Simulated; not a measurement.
Computed properties of MoIr

```yaml
crystal:
  lattice:
    - [4.42900, 0.00000, 0.00000]
    - [0.00000, 2.75200, 0.00000]
    - [0.00000, 0.00000, 4.80400]
  atoms:
    - { symbol: Mo, position: [0.25000, 0.00000, 0.16700] }
    - { symbol: Mo, position: [0.75000, 0.00000, 0.83300] }
    - { symbol: Ir, position: [0.25000, 0.50000, 0.66700] }
    - { symbol: Ir, position: [0.75000, 0.50000, 0.33300] }
```

Atom numbers follow the list: Mo1, Mo2, Ir3, Ir4.

The geometry is COD entry 1523679, unchecked; take it as a test cell.

No spin–orbit coupling, which matters for the heavy atoms here.

Levels of theory: DFT, PBE, all-electron LAPW, scalar-relativistic; DFT, PBE, PAW with the program's default frozen-core files, scalar-relativistic.

For LAPW: a Γ-centred 8×13×8 k mesh, Fermi–Dirac smearing of 0.03 eV, basis error target 1 meV/atom, no spin polarisation. PAW takes a cutoff of 420 eV at this cell. The runs share mesh, smearing and spin set-up. Values come from LAPW unless marked.

* Pressure at this cell: 6.89 GPa
* Band gap: none: bands cross the Fermi level, a metal
* Stress xx, yy, zz (compression positive): 6.30, 6.53, 7.84 GPa
* Largest force: 0.668 eV/Å on Ir3
* Density of states at the Fermi level (0.2 eV bin): 2.90 states/eV per cell
* Löwdin charges (with 0.46 e of the cell spilling out of the atomic basis, so their sizes and signs hang on that basis): Mo1 -0.08, Ir3 0.31 e
* Bader charges (from the PAW run): Mo1 +0.78, Ir3 -0.78 e
* Volume per atom: 98.8 bohr³

Run times: of two timed runs behind this (inputs of 4 atoms), the shorter needed 78 s of wall time and the longer 7 min, on one thread (processor not recorded). Launch command: `dft run input.yaml --threads 1 --pin off --max-ram 3072MiB --backend cpu --events-out ev --progress --plain --runs-dir out`. The program was a development build.
